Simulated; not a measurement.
VS2, 3 atoms in the cell. Symmetry: P-3m1, No. 164, trigonal system. The conventional cell has a = 3.270 Å, b = 3.270 Å, c = 5.933 Å, α = 90.00°, β = 90.00°, γ = 120.00°. V (site symmetry -3m) has 6 S at 2.36 Å as nearest neighbours. S (site symmetry 3m) is surrounded by 3 V at 2.36 Å. The cell is a database's computed one.

| Quantity | Value |
| --- | --- |
| Program | unnamed code |
| Task | band structure |
| Functional | HSEsol |
| Potentials or basis | built-in PAW |
| Cutoff | 420 eV (not typed: the program's choice for these potentials) |
| k mesh | 5 × 5 × 3 |
| Occupations | fermi-dirac, width 0.05 eV |
| Spin | collinear spin, ferromagnetic start |
| Starting moments | [2.0, 0.0, 0.0] μB |
| Path | [["G", "M", "K", "G", "A", "L", "H", "A"], ["L", "M"], ["K", "H"]] |
| Points for each segment of the path | 4 |

Potentials or basis: built-in PAW.

Command:

```sh
$ dft run input.yaml --threads 2 --pin off --max-ram 5632MiB --backend cpu --events-out ev --progress --plain --runs-dir out
```

Hardware: 2 threads of Arm Neoverse V1, with other jobs on the host.

Problem. How long does it take, and how much memory?

Solution. It took 4.6 min on 2 threads of Arm Neoverse V1, on a shared host, peak memory 0.86 GiB. Counts: scf iterations 157, plane waves 1087, k points 12, bands 20.
